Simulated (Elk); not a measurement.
**Band table of Te2Pt, speed of light × 2**

```
CELL_PARAMETERS angstrom
4.01000 0.00000 0.00000
-2.00500 3.47276 0.00000
0.00000 0.00000 5.20100
ATOMIC_POSITIONS crystal
Te 0.33333 0.66667 0.25000
Te 0.66667 0.33333 0.75000
Pt 0.00000 0.00000 0.00000
```

The cell is entry 9009116 of the Crystallography Open Database, unrelaxed; the entry departs somewhat from later or room-temperature determinations.

All numbers are PBEsol results (scalar-relativistic) from Elk 11.2.3 (with local patches), with a Γ-centred 9×9×6 k mesh, Fermi–Dirac smearing of 0.054 eV, R·Kmax = 7.5, lmax = 8, sphere radii Te 2.29, Pt 2.47 bohr, no spin polarisation. Methods: all-electron APW+lo with Dirac cores.

This run: speed of light scaled by 2.

The speed of light is scaled for the sake of the experiment; factors under 1 make relativity stronger than in nature.

Spin–orbit coupling is left out of the bands (the Dirac cores keep it), which matters for the heavy atoms. Elk's basis wasn't converged run by run.

Path points, in fractions of the reciprocal vectors: Γ (0.000, 0.000, 0.000), M (0.500, 0.000, 0.000), K (0.333, 0.333, 0.000), A (0.000, 0.000, 0.500), L (0.500, 0.000, 0.500), H (0.333, 0.333, 0.500). Levels in eV from the Fermi level; bands 21 to 37, counted from the lowest band of the run. The gap is zero.

```
# k(1/Å) point b21 b22 b23 b24 b25 b26 b27 b28 b29 b30 b31 b32 b33 b34 b35 b36 b37
0.000 Γ -13.51 -9.74 -6.94 -6.48 -6.48 -4.52 -4.52 -2.81 -0.46 -0.46 0.99 0.99 1.35 2.83 5.90 5.90 5.93
0.181 - -13.39 -9.85 -6.82 -6.41 -6.34 -4.58 -4.56 -2.88 -1.18 -0.82 0.51 1.25 1.44 3.56 5.49 6.19 6.62
0.362 - -13.06 -10.13 -6.49 -6.23 -6.00 -4.78 -4.65 -3.16 -2.29 -1.55 -0.34 1.46 1.70 3.90 5.84 6.73 7.08
0.543 - -12.56 -10.48 -6.08 -6.01 -5.79 -5.00 -4.66 -3.59 -2.86 -2.35 -1.29 1.03 2.11 3.74 6.37 6.41 6.54
0.724 - -11.95 -10.86 -6.43 -5.85 -5.48 -4.65 -4.48 -3.60 -3.31 -3.09 -2.17 0.43 2.39 3.75 5.80 5.93 6.23
0.905 M -11.47 -11.23 -6.71 -5.80 -5.33 -4.25 -4.09 -3.83 -3.50 -3.40 -2.64 0.18 2.49 3.77 5.54 5.78 6.20
1.035 - -11.45 -11.21 -6.67 -5.85 -5.31 -4.43 -4.14 -4.03 -3.60 -3.23 -2.19 0.09 2.02 3.94 5.00 6.08 7.24
1.166 - -11.39 -11.16 -6.56 -5.96 -5.31 -4.78 -4.66 -4.18 -3.18 -2.81 -1.73 -0.13 1.10 4.04 4.85 7.13 8.47
1.296 - -11.30 -11.12 -6.39 -6.03 -5.71 -4.94 -4.81 -4.29 -2.67 -2.32 -1.70 -0.31 0.22 3.76 5.76 7.73 7.80
1.427 K -11.18 -11.18 -6.25 -6.03 -6.03 -4.88 -4.88 -4.35 -2.12 -2.12 -2.06 -0.27 -0.27 3.66 6.53 7.43 7.43
1.601 - -11.51 -10.98 -6.26 -5.93 -5.82 -5.01 -4.80 -4.23 -2.81 -2.54 -1.34 -0.05 0.15 3.81 6.01 6.55 8.77
1.775 - -12.05 -10.72 -6.10 -5.79 -5.54 -5.32 -4.65 -4.05 -3.05 -3.01 -0.60 0.26 0.94 4.18 5.63 5.74 8.09
1.949 - -12.62 -10.42 -6.21 -5.86 -5.79 -5.02 -4.68 -3.65 -2.78 -2.73 0.00 0.67 1.48 4.59 5.08 5.84 7.68
2.123 - -13.09 -10.10 -6.53 -6.23 -6.04 -4.71 -4.68 -3.11 -2.13 -1.85 0.37 1.04 1.58 4.45 4.94 6.79 7.24
2.297 - -13.40 -9.84 -6.83 -6.41 -6.35 -4.58 -4.56 -2.87 -1.09 -0.87 0.64 1.13 1.45 3.54 5.46 6.21 6.57
2.472 Γ -13.51 -9.74 -6.94 -6.48 -6.48 -4.52 -4.52 -2.81 -0.46 -0.46 0.99 0.99 1.35 2.83 5.90 5.90 5.93
2.623 - -13.44 -10.05 -6.60 -6.47 -6.47 -4.53 -4.53 -2.77 -0.58 -0.58 1.11 1.16 1.16 2.90 5.80 5.80 6.09
2.774 - -13.23 -10.69 -6.44 -6.44 -5.91 -4.54 -4.54 -2.63 -0.81 -0.81 0.47 1.55 1.55 3.22 5.56 5.56 6.35
2.925 - -12.94 -11.31 -6.42 -6.42 -5.30 -4.55 -4.55 -2.37 -1.00 -1.00 -0.29 1.93 1.93 3.78 5.27 5.27 6.37
3.076 A -12.75 -11.62 -6.41 -6.41 -5.06 -4.55 -4.55 -2.17 -1.07 -1.07 -0.69 2.10 2.10 4.17 5.13 5.13 6.11
3.256 - -12.63 -11.59 -6.52 -6.35 -5.03 -4.64 -4.61 -2.04 -1.82 -1.07 -0.11 1.25 1.65 4.44 5.30 5.77 6.14
3.437 - -12.32 -11.49 -6.70 -6.21 -5.14 -4.76 -4.70 -2.92 -1.28 -1.20 -0.77 0.76 0.94 4.20 5.43 6.36 7.09
3.618 - -11.87 -11.36 -6.81 -6.07 -5.73 -4.68 -4.62 -3.41 -2.43 -1.65 -0.60 0.55 0.89 4.11 5.00 7.26 8.10
3.799 - -11.54 -11.13 -7.03 -6.01 -6.00 -4.52 -4.45 -3.70 -3.55 -2.27 -0.55 0.45 1.32 4.17 4.88 6.85 8.19
3.980 L -11.46 -10.94 -7.28 -6.00 -5.82 -4.68 -4.27 -4.13 -3.59 -2.60 -0.62 0.43 1.58 4.17 5.05 6.32 8.13
4.111 - -11.42 -10.95 -7.20 -6.15 -5.61 -4.69 -4.24 -4.15 -3.73 -2.74 -1.23 0.95 1.81 4.44 5.17 6.42 7.96
4.241 - -11.33 -10.99 -7.00 -6.30 -5.27 -4.77 -4.24 -4.13 -4.08 -2.93 -2.13 1.60 2.21 5.18 5.62 6.73 7.63
4.372 - -11.20 -11.04 -6.69 -6.40 -5.12 -4.89 -4.43 -4.21 -4.02 -3.06 -2.89 2.08 2.40 6.14 6.37 7.19 7.33
4.502 H -11.10 -11.10 -6.47 -6.47 -5.39 -4.56 -4.56 -4.23 -4.06 -3.15 -3.15 2.35 2.35 6.89 6.94 6.94 7.11
4.677 - -11.18 -11.13 -6.57 -6.55 -5.07 -4.84 -4.63 -4.21 -3.57 -3.17 -2.77 2.11 2.19 6.11 6.46 7.27 7.30
4.851 - -11.45 -11.28 -6.70 -6.44 -5.17 -5.06 -4.44 -3.87 -2.81 -2.76 -2.14 1.40 1.85 5.46 5.90 7.26 7.42
5.025 - -11.91 -11.39 -6.77 -6.20 -5.23 -5.00 -4.58 -3.40 -2.05 -1.76 -1.27 0.35 1.59 5.09 5.47 6.27 7.24
5.199 - -12.35 -11.50 -6.69 -6.23 -5.03 -4.81 -4.70 -2.82 -1.71 -0.74 -0.51 0.04 1.38 4.96 5.18 5.70 6.86
5.373 - -12.64 -11.59 -6.51 -6.36 -5.03 -4.63 -4.61 -1.94 -1.93 -1.05 -0.12 1.29 1.68 4.56 5.09 5.76 6.29
5.547 A -12.75 -11.62 -6.41 -6.41 -5.06 -4.55 -4.55 -2.17 -1.07 -1.07 -0.69 2.10 2.10 4.17 5.13 5.13 6.11
```

The Elk run behind this (3 atoms in its input) needed 1.9 min of wall time on one thread of Arm Neoverse N1. Command: `OMP_NUM_THREADS=1 elk`. The host was shared, so the time is rough.
